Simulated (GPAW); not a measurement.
# ZrO (Fm-3m) in GPAW: reference runs

How does ZrO come out in PBE? The cell is run as given.

Everything below comes from runs of GPAW 26.7.0. Logs are shortened: lines on timing, memory, paths and dates and some standing lists are left out, and cuts for length are marked. The log counts tension as positive stress, the text compression.

## Step 1: Starting point

Symmetry: Fm-3m, No. 225, cubic system. The conventional cell has a = 4.620 Å, b = 4.620 Å, c = 4.620 Å, α = 90.00°, β = 90.00°, γ = 90.00°. Zr (site symmetry m-3m) has 6 O at 2.31 Å as nearest neighbours. O (site symmetry m-3m) is surrounded by 6 Zr at 2.31 Å.

## Step 2: Single point, PBE

Contents of run.py:

```python
from ase import Atoms
from ase.dft.bandgap import bandgap
from ase.io import write
from ase.units import Bohr, GPa
from gpaw import GPAW, PW
from gpaw.elf import elf_from_dft_calculation

atoms = Atoms(['Zr', 'O'],
              cell=[[0.0, 2.31, 2.31],
                    [2.31, 0.0, 2.31],
                    [2.31, 2.31, 0.0]],
              scaled_positions=[[0.0, 0.0, 0.0],
                                [0.5, 0.5, 0.5]],
              pbc=True)

calc = GPAW(mode=PW(800),
            xc='PBE',
            kpts={'size': (10, 10, 10), 'gamma': True},
            occupations={'name': 'fermi-dirac', 'width': 0.05},
            nbands=19,
            convergence={'density': 1e-05, 'energy': 1e-05},
            maxiter=150,
            txt='gpaw.txt')
atoms.calc = calc
energy = atoms.get_potential_energy()
forces = atoms.get_forces()
stress = atoms.get_stress()
calc.write('gs.gpw')
write('result.traj', atoms)
print(f'Energy: {energy:.6f} eV')
print('Forces (eV/A):')
print(forces.round(4))
print('Stress (GPa):', (stress / GPa).round(3))
print('Fermi level:', round(calc.get_fermi_level(), 4), 'eV')
print(f'Gap: {bandgap(calc)[0]:.4f} eV, direct: {bandgap(calc, direct=True)[0]:.4f} eV')

# fields on the real-space grid
write('density.cube', atoms, data=calc.get_pseudo_density() * Bohr**3)
write('potential.cube', atoms, data=calc.get_electrostatic_potential())
write('elf.cube', atoms, data=elf_from_dft_calculation(calc).data)
```

Potentials or basis: GPAW PAW data sets (gpaw-data 1.2.1), pw.

Run with:

```console
$ OMP_NUM_THREADS=1 python run.py
```

gpaw.txt:

```text
__  _  _
 | _ |_)|_||  |
 |__||  | ||/\| - 26.7.0

Input parameters:
  mode=PW(ecut=800.0),
  convergence={'density': 1e-05, 'energy': 1e-05},
  kpts=MonkhorstPack(size=(10, 10, 10), gamma=True),
  maxiter=150,
  nbands=19,
  occupations=Occupations(name='fermi-dirac', width=0.05),
  xc=XC(name='PBE')

Diagonalizing LCAO Hamiltonian
Converting LCAO to pw mode

               O

       Zr

Atoms  # Å, Bohr magnetons
|   | symbol |        x |        y |        z |    initial magnetic moments |
|---|--------|----------|----------|----------|-----------------------------|
| 0 |     Zr | 0.000000 | 0.000000 | 0.000000 | ( 0.0000,  0.0000,  0.0000) |
| 1 |      O | 2.310000 | 2.310000 | 2.310000 | ( 0.0000,  0.0000,  0.0000) |

Unit cell  # Å
| periodic |        x |        y |        z |  lengths |    angles |
|----------|----------|----------|----------|----------|-----------|
|      yes | 0.000000 | 2.310000 | 2.310000 | 3.266833 | 60.000000 |
|      yes | 2.310000 | 0.000000 | 2.310000 | 3.266833 | 60.000000 |
|      yes | 2.310000 | 2.310000 | 0.000000 | 3.266833 | 60.000000 |

Number of symmetries: 48
Symmetry operations  # r_c * U_cc + t_c -> r_c
|    | kind |            matrix            |
|----|------|------------------------------|
|  0 |  σ   |  1, 0, 0,  1, 0,-1,  1,-1, 0 |
|  1 |  C2  |  1, 0, 0,  1,-1, 0,  1, 0,-1 |
|  2 |  E   |  1, 0, 0,  0, 1, 0,  0, 0, 1 |
|  3 |  σ   |  1, 0, 0,  0, 0, 1,  0, 1, 0 |
|  4 |  C4  |  1, 0,-1,  1, 0, 0,  1,-1, 0 |
|  5 |  S6  |  1, 0,-1,  1,-1, 0,  1, 0, 0 |
|  6 |  σ   |  1, 0,-1,  0, 1,-1,  0, 0,-1 |
|  7 |  C3  |  1, 0,-1,  0, 0,-1,  0, 1,-1 |
|  8 |  S6  |  1,-1, 0,  1, 0, 0,  1, 0,-1 |
|  9 |  C4  |  1,-1, 0,  1, 0,-1,  1, 0, 0 |
| 10 |  C3  |  1,-1, 0,  0,-1, 1,  0,-1, 0 |
| 11 |  σ   |  1,-1, 0,  0,-1, 0,  0,-1, 1 |
| 12 |  σ   |  0, 1, 0,  1, 0, 0,  0, 0, 1 |
| 13 |  C4  |  0, 1, 0,  0, 1,-1, -1, 1, 0 |
| 14 |  C3  |  0, 1, 0,  0, 0, 1,  1, 0, 0 |
| 15 |  S6  |  0, 1, 0, -1, 1, 0,  0, 1,-1 |
| 16 |  C2  |  0, 1,-1,  1, 0,-1,  0, 0,-1 |
| 17 |  σ   |  0, 1,-1,  0, 1, 0, -1, 1, 0 |
| 18 |  S4  |  0, 1,-1,  0, 0,-1,  1, 0,-1 |
| 19 |  C4  |  0, 1,-1, -1, 1, 0,  0, 1, 0 |
| 20 |  C3  |  0, 0, 1,  1, 0, 0,  0, 1, 0 |
| 21 |  σ   |  0, 0, 1,  0, 1, 0,  1, 0, 0 |
| 22 |  S6  |  0, 0, 1,  0,-1, 1, -1, 0, 1 |
| 23 |  C4  |  0, 0, 1, -1, 0, 1,  0,-1, 1 |
| 24 |  S4  |  0, 0,-1,  1, 0,-1,  0, 1,-1 |
| 25 |  C3  |  0, 0,-1,  0, 1,-1,  1, 0,-1 |
| 26 |  C2  |  0, 0,-1,  0,-1, 0, -1, 0, 0 |
| 27 |  S6  |  0, 0,-1, -1, 0, 0,  0,-1, 0 |
| 28 |  S4  |  0,-1, 1,  1,-1, 0,  0,-1, 0 |
| 29 |  C4  |  0,-1, 1,  0, 0, 1, -1, 0, 1 |
| 30 |  C2  |  0,-1, 1,  0,-1, 0,  1,-1, 0 |
| 31 |  σ   |  0,-1, 1, -1, 0, 1,  0, 0, 1 |
| 32 |  C3  |  0,-1, 0,  1,-1, 0,  0,-1, 1 |
| 33 |  S6  |  0,-1, 0,  0, 0,-1, -1, 0, 0 |
| 34 |  S4  |  0,-1, 0,  0,-1, 1,  1,-1, 0 |
| 35 |  C2  |  0,-1, 0, -1, 0, 0,  0, 0,-1 |
| 36 |  C2  | -1, 1, 0,  0, 1, 0,  0, 1,-1 |
| 37 |  S6  | -1, 1, 0,  0, 1,-1,  0, 1, 0 |
| 38 |  S4  | -1, 1, 0, -1, 0, 1, -1, 0, 0 |
| 39 |  C3  | -1, 1, 0, -1, 0, 0, -1, 0, 1 |
| 40 |  S6  | -1, 0, 1,  0, 0, 1,  0,-1, 1 |
| 41 |  C2  | -1, 0, 1,  0,-1, 1,  0, 0, 1 |
| 42 |  C3  | -1, 0, 1, -1, 1, 0, -1, 0, 0 |
| 43 |  S4  | -1, 0, 1, -1, 0, 0, -1, 1, 0 |
| 44 |  C2  | -1, 0, 0,  0, 0,-1,  0,-1, 0 |
| 45 |  i   | -1, 0, 0,  0,-1, 0,  0, 0,-1 |
| 46 |  σ   | -1, 0, 0, -1, 1, 0, -1, 0, 1 |
| 47 |  C2  | -1, 0, 0, -1, 0, 1, -1, 1, 0 |

BZ-sampling:
  Number of BZ points: 1000
  Number of IBZ points: 47

  Monkhorst-Pack size: [10, 10, 10]
  Monkhorst-Pack shift: [0.05, 0.05, 0.05]

K-points  # in reciprocal-cell coordinates
|     |                                coordinates |     weight |
|-----|--------------------------------------------|------------|
|   0 | (  0.00000000,   0.00000000,   0.00000000) | 0.00100000 |
|   1 | (  0.10000000,   0.10000000,   0.00000000) | 0.00600000 |
|   2 | (  0.10000000,   0.10000000,   0.10000000) | 0.00800000 |
|   3 | (  0.20000000,   0.10000000,   0.10000000) | 0.01200000 |
|   4 | (  0.20000000,   0.20000000,   0.00000000) | 0.00600000 |
|   5 | (  0.20000000,   0.20000000,   0.10000000) | 0.02400000 |
|   6 | (  0.20000000,   0.20000000,   0.20000000) | 0.00800000 |
|   7 | (  0.30000000,   0.20000000,   0.10000000) | 0.02400000 |
|   8 | (  0.30000000,   0.20000000,   0.20000000) | 0.02400000 |
|   9 | (  0.30000000,   0.30000000,   0.00000000) | 0.00600000 |
| ... |                                            |            |
|  46 | (  0.50000000,   0.50000000,   0.50000000) | 0.00400000 |

Plane wave coefficients: 1295
Cutoff: 800.0 eV

Spin-components: 1 (collinear spins)
Bands:           19
Projectors:      11
Spin-degeneracy: 2
Datatype:        complex128

Density:
  Valence electrons: 18.0
  Components: 1
  Grid points: [24 24 24]
  Charge: 0.0  # |e|

Potential:
  Grid points: [24 24 24]

species:
  Zr:
    name:    Zirconium
    Z:       40.0
    valence: 12
    core:    28
    charge:  0.0  # [|e|]
    compensation charges:
      type: gauss
      rc: 0.40  # [Å]
      lmax: 2
    cutoffs:
      filter: 2.39  # [Å]
      core: 1.59  # [Å]
    projectors
    | kind |    occ | energy [eV] | rcut [Å] |
    |------|--------|-------------|----------|
    |   4s |  2.000 |     -54.478 |    1.323 |
    |   5s |  2.000 |      -4.438 |    1.323 |
    |   4p |  6.000 |     -32.467 |    1.334 |
    |   5p |  0.000 |      -1.470 |    1.334 |
    |   4d |  2.000 |      -3.600 |    1.244 |
    |    d |        |      23.611 |    1.244 |

    Using partial waves for Zr as LCAO basis

  O:
    name:    Oxygen
    Z:       8.0
    valence: 6
    core:    2
    charge:  0.0  # [|e|]
    compensation charges:
      type: gauss
      rc: 0.21  # [Å]
      lmax: 2
    cutoffs:
      filter: 1.17  # [Å]
      core: 0.83  # [Å]
    projectors
    | kind |    occ | energy [eV] | rcut [Å] |
    |------|--------|-------------|----------|
    |   2s |  2.000 |     -23.961 |    0.688 |
    |   2p |  4.000 |      -9.029 |    0.598 |
    |    s |        |       3.251 |    0.688 |
    |    p |        |      18.182 |    0.598 |
    |    d |        |       0.000 |    0.619 |

    Using partial waves for O as LCAO basis

Reference energy: -99934.423536  # eV

eigensolver:
  PPCG
  Converge bands: occupied
  niter=2

density mixing:
  MSR1-Mixer
  Pratt-step length: 0.05
  Maximum mixing coefficient: 0.75
  Old densities: 10
  SVD Regularization: 0.005
  Good broyden scale: 1.0
  Trust region scale: 1.0
  Backstep threshold: 4.0
  History deletion threshold: 6.0
  Fourier metric: weight=20.0, sigma=0.015

occupation numbers:
  Fermi-Dirac:
    width: 0.0500  # eV

poisson solver:
  ecut: 6400.0  # eV

xc functional:
[... 9 lines left out ...]
|iter     | |      energy | eigst |  dens |
|---------|-|-------------|-------|-------|
|iter:   1| |  -18.185118 | +0.27 |       |
|iter:   2| |  -17.864968 | -1.95 | -1.10 |
|iter:   3| |  -17.200934 | -1.44 | -1.17 |
|iter:   4| |  -17.203733 | -3.12 | -1.73 |
|iter:   5| |  -17.209856 | -3.22 | -1.92 |
|iter:   6| |  -17.209793 | -4.84 | -2.89 |
|iter:   7| |  -17.209799c| -6.12 | -3.49 |
|iter:   8| |  -17.209799c| -7.13 | -4.04 |
|iter:   9| |  -17.209799c| -8.36c| -5.05c|

Converged in 9 steps
Energy contributions relative to reference atoms: (reference = -99934.423536)

Energy contributions:
  Kinetic:          11.215800
  Coulomb:         -12.106910
  Zero:              0.518152
  External:          0.000000
  Xc:              -16.833651
  Entropy:          -0.006383
  Spinorbit:         0.000000
  ----------------------------
  Free energy:     -17.212990
  Extrapolated:    -17.209799

dipole moment: (-16.830329, -16.830329, -16.830329)  # |e|*Ang

Fermi level: 13.098
Eigenvalues  # (at kpt = [0.000, 0.000, 0.000])
| band index |      eig [eV] | occ [0-2] |
|------------|---------------|-----------|
|          0 |       -37.099 |     2.000 |
|        ... |               |           |
|          4 |        -8.534 |     2.000 |
|          5 |         7.193 |     2.000 |
|          6 |         7.193 |     2.000 |
|          7 |         7.193 |     2.000 |
|          8 |        12.112 |     2.000 |
|          9 |        12.112 |     2.000 |
|         10 |        12.112 |     2.000 |
|         11 |        12.302 |     2.000 |
|         12 |        14.116 |     0.000 |
|         13 |        14.116 |     0.000 |
|         14 |        21.562 |     0.000 |
|         15 |        34.664 |     0.000 |
|         16 |        34.664 |     0.000 |
|         17 |        34.664 |     0.000 |
|         18 |        35.776 |     0.000 |

No gap
No difference between direct/indirect transitions

Forces  # eV/Ang
|       x |        y |       z |
|---------|----------|---------|
| 0.00000 | -0.00000 | 0.00000 |  # Zr   0
| 0.00000 |  0.00000 | 0.00000 |  # O    1

Stress tensor  # eV/Ang^3
|        x |        y |        z |
|----------|----------|----------|
| 0.029205 | 0.000000 | 0.000000 |
| 0.000000 | 0.029205 | 0.000000 |
| 0.000000 | 0.000000 | 0.029205 |

# Writing to gs.gpw (mode='')
```

stdout:

```text
Energy: -17.209799 eV
Forces (eV/A):
[[ 0. -0.  0.]
 [ 0.  0.  0.]]
Stress (GPa): [4.679 4.679 4.679 0.    0.    0.   ]
Fermi level: 13.0979 eV
Gap: 0.0000 eV, direct: 0.0000 eV
```

Wall time 16 s (1 thread of Intel Xeon 6975P-C (Granite Rapids), shared host); peak memory 0.18 GiB.

Results:

- Free energy: -17.2130 eV
- Pressure: -4.7 GPa
- Band gap on the k mesh: none (metal or under the smearing width)
